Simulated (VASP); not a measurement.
HfH3, 4 atoms in the cell. Symmetry: I4/mmm, No. 139, tetragonal system. Conventional cell: a = 3.053 Å, b = 3.053 Å, c = 6.068 Å, α = 90.00°, β = 90.00°, γ = 90.00°. Hf (site symmetry 4/mmm) is surrounded by 12 H at 2.15 to 2.16 Å. Around H (site symmetry -4m2) lie 4 Hf at 2.15 Å and 8 H at 2.15 to 2.16 Å. Around H (site symmetry 4/mmm) lie 8 H at 2.15 Å and 4 Hf at 2.16 Å. The cell comes from a database or a generator and needn't be the stable form of this composition.

```yaml
Program: VASP 6.6.1
Task: single point
Functional: PBE
Potentials_or_basis: VASP PAW PBE potentials, release 64 (Hf_pv, H)
Cutoff: 520 eV
k_mesh: 20 × 20 × 20
Occupations: gaussian, width 0.1 eV
Spin: no spin polarisation
Dipole_correction: no
Further_INCAR_settings: ALGO = Fast; EDIFF = 1e-06; NBANDS = 14
```

Potentials or basis: VASP PAW PBE potentials, release 64 (Hf_pv, H).

Launch:

```sh
$ cat potpaw_PBE.64/Hf_pv/POTCAR potpaw_PBE.64/H/POTCAR > POTCAR
$ mpirun -np 1 vasp_std > vasp.out
```

Hardware: 1 thread of Intel(R) Xeon(R) Platinum 8488C (Sapphire Rapids), on a shared host.

Question: How long does it take, and how much memory?

Answer: Run time: 4.6 min on 1 thread of Intel(R) Xeon(R) Platinum 8488C (Sapphire Rapids), with other jobs on the host, peak memory 0.36 GiB. Counts: scf iterations 14, k points 641.
